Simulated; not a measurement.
# ZrSeS under changes of volume

One of the cells (25.311 Å³/atom); the others are scaled copies at fixed shape and fractional positions:

```
Zr Se S
1.0
     3.75002    0.00000    0.00000
    -1.87501    3.24762    0.00000
     0.00000    0.00000    6.23482
Zr Se S
1 1 1
Cartesian
  0.0000 0.0000 0.0780
  1.8750 1.0825 4.6972
  0.0000 2.1651 1.4596
```

The cell comes from a database or a generator and needn't be the stable form of this composition.

| Item | Value |
| --- | --- |
| Program | unnamed code |
| Functional | PBE |
| Potentials or basis | built-in PAW |
| Cutoff | 420 eV (not typed: the program's choice for these potentials) |
| k mesh | 8 × 8 × 5 |
| Occupations | fermi-dirac, width 0.05 eV |
| Spin | no spin polarisation |

```csv
volume (Å³/atom),energy over the lowest point (meV/atom),pressure (GPa),gap on the mesh (eV),largest force (eV/Å)
23.792,30.66,6.3,0.63,0.880
24.298,14.30,4.1,0.66,0.611
24.804,4.28,2.2,0.68,0.362
25.311,0.00,0.5,0.71,0.130
25.817,?,?,?,?
26.323,6.48,-2.5,0.75,0.379
26.829,16.29,-3.7,0.77,0.559
```

Task: What does the run at 25.817 Å³/atom give?

Result: Energy over the lowest point 0.90 meV/atom; pressure -1.1 GPa; gap on the mesh 0.73 eV; largest force 0.185 eV/Å.

Worked out: A Birch-Murnaghan fit of order 3 (a polynomial in V^(-2/3)) to the other rows has its minimum at 25.47 Å³/atom with B0 = V·E''(V) = 80 GPa and B' = 4.1 at fixed shape and positions, which overstates the stiffness. It gives 0.90 meV/atom at 25.817 Å³/atom, against the run's 0.90, and -dE/dV = -1.1 GPa, against -1.1. A straight line through the other rows of the gap, of slope 1.16 eV per unit of ln V, gives 0.73 eV, against the run's 0.73.

Energies are extrapolated to zero smearing.

Caveats: odd divisions of the mesh miss points on the zone boundary, where band edges often lie, so the gap on the mesh can be too wide; this functional lacks dispersion, which binds the layers, so the pressure and a relaxed spacing across them are unreliable.

A mesh can miss the band edges. Spin-orbit coupling on Se, Zr is left out.

Cost: 7 timed runs behind this (PBE single point; inputs of 3 atoms) took 2.9 to 4 s of wall time each (median 3.3 s), on 2 threads of Intel Xeon at 2.7 GHz. Launch command: `dft run input.yaml --threads 2 --pin off --max-ram 5120MiB --backend cpu --events-out ev --progress --plain --runs-dir out`. The hosts were shared, and the program was a development build.
